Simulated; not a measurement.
# ScCuO2: equation of state

An exercise on one series of results from a longer session: the logs are not shown, and one member is left open.

Computed with an electronic-structure code (DFT PBEsol, scalar-relativistic, unless a step's input says otherwise).

## Starting point

Symmetry: R-3m, No. 166, trigonal system. Conventional cell: a = 3.215 Å, b = 3.215 Å, c = 17.089 Å, α = 90.00°, β = 90.00°, γ = 120.00°. Sc (site symmetry -3m) is surrounded by 6 O at 2.13 Å. Cu (site symmetry -3m) is surrounded by 2 O at 1.80 Å. O (site symmetry 3m) is surrounded by 1 Cu at 1.80 Å and 3 Sc at 2.13 Å.

As a file:

```xyz
4
Lattice="1.6077 0.9282 5.6963 -1.6077 0.9282 5.6963 0.0000 -1.8565 5.6963" Properties=species:S:1:pos:R:3 pbc="T T T"
Sc    0.0000    0.0000    8.5445
Cu    0.0000    0.0000    0.0000
O     0.0000    0.0000    1.7978
O     0.0000    0.0000   15.2912
```

Atoms are numbered in the order of the input: Sc1, Cu2, O3, O4.

The first run:

The input, input.yaml:

```yaml
crystal:
  lattice:
    - [1.5860199842, 0.9156890649, 5.6193431302]
    - [-1.5860199842, 0.9156890649, 5.6193431302]
    - [0.0, -1.8313781296, 5.6193431302]
  atoms:
    - { symbol: Sc, position: [0.5, 0.5, 0.5] }
    - { symbol: Cu, position: [0.0, 0.0, 0.0] }
    - { symbol: O, position: [0.1052, 0.1052, 0.1052] }
    - { symbol: O, position: [0.8948, 0.8948, 0.8948] }
kpoints:
  mp_grid: { grid: [12, 12, 12] }
  band_path:
    path:
      - [0.0, 0.0, 0.0]
      - [0.5, 0.5, 0.5]
      - [0.8156308704, 0.1843691296, 0.5]
      - [0.5, -0.1843691296, 0.1843691296]
      - [0.5, 0.0, 0.0]
      - [0.0, 0.0, 0.0]
      - [0.3421845648, -0.3421845648, 0.0]
      - [0.6578154352, 0.0, 0.3421845648]
      - [0.5, 0.0, 0.5]
    npoints: 5
scf:
  occupations: { method: fermi_dirac, width: 0.05 }
hamiltonian:
  xc: pbesol
  pseudopotentials: { kind: all_electron, lapw: { basis_error: 0.001 } }
output:
  forces: true
  stress: true
  eigenvalues: true
```

Started as:

```console
$ dft run input.yaml --threads 1 --pin off --max-ram 4096MiB --backend cpu --events-out ev --progress --plain --runs-dir out
```

Steps of the session up to this table: Volume × 0.96, LAPW; Volume × 0.96, PAW; Volume × 0.96, crystal datasets; Volume × 0.99, LAPW; Volume × 0.99, PAW; Volume × 0.99, crystal datasets; Volume × 1.02, LAPW; Volume × 1.02, PAW; Volume × 1.02, crystal datasets; Volume × 1.06, LAPW; Volume × 1.06, PAW; Volume × 1.06, crystal datasets.

One table of the session follows, with a row left open; its other results are not shown here.

It belongs to the step «The equation of state». 

```
          method  volume (Å³/atom)  largest force (eV/Å)
            LAPW            12.241                 0.846
            LAPW            12.624                 0.804
            LAPW            13.007                 0.770
            LAPW            13.517                 0.732
             PAW            12.241                 0.838
             PAW            12.624                 0.799
             PAW            13.007                 0.766
             PAW            13.517                 0.731
crystal datasets            12.241                 0.846
crystal datasets            12.624                     ?
crystal datasets            13.007                 0.770
crystal datasets            13.517                 0.732
```

**Question.** Estimate the row for crystal datasets, 12.624.

**Answer.** largest force (eV/Å): 0.805. In the column «largest force (eV/Å)» it lies between LAPW, 12.624 (0.804) and PAW, 12.241 (0.838).

To keep in mind: Warnings in the runs' records: crystal datasets made.

Cost: 12 timed runs behind this (inputs of 4 atoms) took 11 s to 3.3 min of wall time each (median 77 s), on one thread of Arm Neoverse V2. The hosts were shared with other jobs. The program was a development build.
